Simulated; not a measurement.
## MoC: how the k-point mesh moves the results

All numbers below come from DFT PBE, scalar-relativistic, plane waves, PAW.

```xyz
2
Lattice="2.9120 0.0000 0.0000 -1.4560 2.5219 0.0000 0.0000 0.0000 2.8204" Properties=species:S:1:pos:R:3 pbc="T T T"
Mo    0.0000    0.0000    0.0000
C     0.0000    1.6812    1.4102
```

| Item | Value |
| --- | --- |
| plane-wave cutoff | 420 eV |
| occupation rule | Gaussian smearing, 0.1 eV |
| spin treatment | unpolarised |

The atoms stay fixed while the k-point mesh is varied. ΔE is the energy extrapolated to zero smearing, less that of the reference run (27×27×24). The cell isn't necessarily relaxed at this level. The meshes are Γ-centred. Pressure is positive in compression.

**Question.** One run gave ΔE = 119 meV/atom and P = 5.81 GPa. Which k-point mesh did it use, of 3×3×2, 3×3×4, 6×6×4, 6×6×6, 9×9×6, 12×12×10, 15×15×12, 15×15×14, 18×18×14, 18×18×16, 24×24×22?

**Answer.** 3×3×4. All runs:

| mesh | ΔE (meV/atom) | P (GPa) | irreducible points |
| --- | --- | --- | --- |
| 3×3×2 | 223 | 7.15 | 6 |
| 3×3×4 | 119 | 5.81 | 9 |
| 6×6×4 | 16.4 | 1.93 | 21 |
| 6×6×6 | 1.77 | 1.47 | 28 |
| 9×9×6 | 2.38 | 1.69 | 48 |
| 12×12×10 | 0.23 | 1.42 | 114 |
| 15×15×12 | 0.38 | 1.59 | 189 |
| 15×15×14 | 0.49 | 1.54 | 216 |
| 18×18×14 | 0.24 | 1.53 | 296 |
| 18×18×16 | -0.17 | 1.53 | 333 |
| 24×24×22 | -0.24 | 1.52 | 732 |
| 27×27×24 | 0.00 | 1.51 | 975 |

5 further runs of this set didn't finish or converge.

Time and hardware: 12 timed runs behind this (PBE single point; inputs of 2 atoms) needed 0.27 to 9.2 s of wall time each (median 1.6 s), on 2 threads (processor not recorded). The program was a development build.
